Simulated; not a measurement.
# NaC: a short molecular-dynamics run

A trajectory of NaC, a database structure with 16 atoms that was not relaxed first: 60 steps of 2 fs under a Nosé-Hoover thermostat at 900 K.

Method: DFT PBE, plane waves, PAW, scalar-relativistic, no spin polarisation.

The cell holds 16 atoms (C8Na8): a = 6.714 Å, b = 6.714 Å, c = 7.897 Å, α = 64.84°, β = 64.84°, γ = 90.00°.

Structure file:

```
C Na
1.0
     0.00000    6.71411    0.00000
     6.71411    0.00000    0.00000
     3.35705    3.35705   -6.31025
C Na
8 8
Direct
  0.43779 0.18779 0.75000
  0.18779 0.31221 0.25000
  0.31221 0.06221 0.75000
  0.06221 0.43779 0.25000
  0.56221 0.81221 0.25000
  0.81221 0.68779 0.75000
  0.68779 0.93779 0.25000
  0.93779 0.56221 0.75000
  0.25000 0.43997 0.50000
  0.43997 0.75000 0.00000
  0.75000 0.06003 0.50000
  0.06003 0.25000 0.00000
  0.75000 0.56003 0.50000
  0.56003 0.25000 0.00000
  0.25000 0.93997 0.50000
  0.93997 0.75000 0.00000
```

The structure above is the start of the run; the results belong to its end.

| quantity | value |
| --- | --- |
| length | 60 steps of 2 fs |
| temperature, first and last step | 900 and 1069 K |
| temperature, second half | mean 665 K, from 381 to 1069 K |
| potential energy, second half | +42 meV/atom from the start |
| largest change of the conserved energy | 6.47 meV/atom |
| mean square displacement, second half | Na 0.082, C 0.054 Å² |

What this shows: Against a set 900 K the second half averages 665 K with a spread of 167 K (in equilibrium 16 atoms would scatter by about 190 K, over a far longer run). The conserved energy strays from its start by at most 6.47 meV/atom, 8.2 % of the mean kinetic energy, which is poor: the step of 2 fs is too long for the fastest motion. The farthest move is 0.61 Å against a mean nearest distance of 1.9 Å: a large displacement, and the run is too short to tell whether atoms leave their places. Averages from a run of 120 fs with 16 atoms are rough.

Q: Write an input and a launch command for the first run that leads to these results.

A: The one that was run. It is one of several that fit.

input.yaml

```yaml
crystal:
  lattice:
    - [0.0, 6.714109, -2.7e-07]
    - [6.714109, 0.0, -2.7e-07]
    - [3.35705425, 3.35705425, -6.31025127]
  atoms:
    - { symbol: C, position: [0.43779, 0.18779, 0.75] }
    - { symbol: C, position: [0.18779, 0.31221, 0.25] }
    - { symbol: C, position: [0.31221, 0.06221, 0.75] }
    - { symbol: C, position: [0.06221, 0.43779, 0.25] }
    - { symbol: C, position: [0.56221, 0.81221, 0.25] }
    - { symbol: C, position: [0.81221, 0.68779, 0.75] }
    - { symbol: C, position: [0.68779, 0.93779, 0.25] }
    - { symbol: C, position: [0.93779, 0.56221, 0.75] }
    - { symbol: Na, position: [0.25, 0.43997, 0.5] }
    - { symbol: Na, position: [0.43997, 0.75, 1.0] }
    - { symbol: Na, position: [0.75, 0.06003, 0.5] }
    - { symbol: Na, position: [0.06003, 0.25, 0.0] }
    - { symbol: Na, position: [0.75, 0.56003, 0.5] }
    - { symbol: Na, position: [0.56003, 0.25, 0.0] }
    - { symbol: Na, position: [0.25, 0.93997, 0.5] }
    - { symbol: Na, position: [0.93997, 0.75, 0.0] }
kpoints:
  mp_grid: { grid: [3, 3, 3] }
magnetization:
  spin_polarized: false
scf:
  occupations: { method: gaussian, width: 0.1 }
hamiltonian:
  pseudopotentials: { kind: paw }
  xc: pbe
basis:
  ecutwfc: 420
md:
  timestep: 2.0
  n_steps: 60
  ensemble: nvt_nose_hoover
  temperature: 900.0
  initial_velocities: maxwell_boltzmann
  seed: 204948
```

Run with:

```
dft run input.yaml --threads 2 --pin off --max-ram 2560MiB --backend cpu --events-out ev --progress --plain --runs-dir out
```

The run behind this (16 atoms in its input) needed 28 min on 2 threads (processor not recorded). The program was a development build.
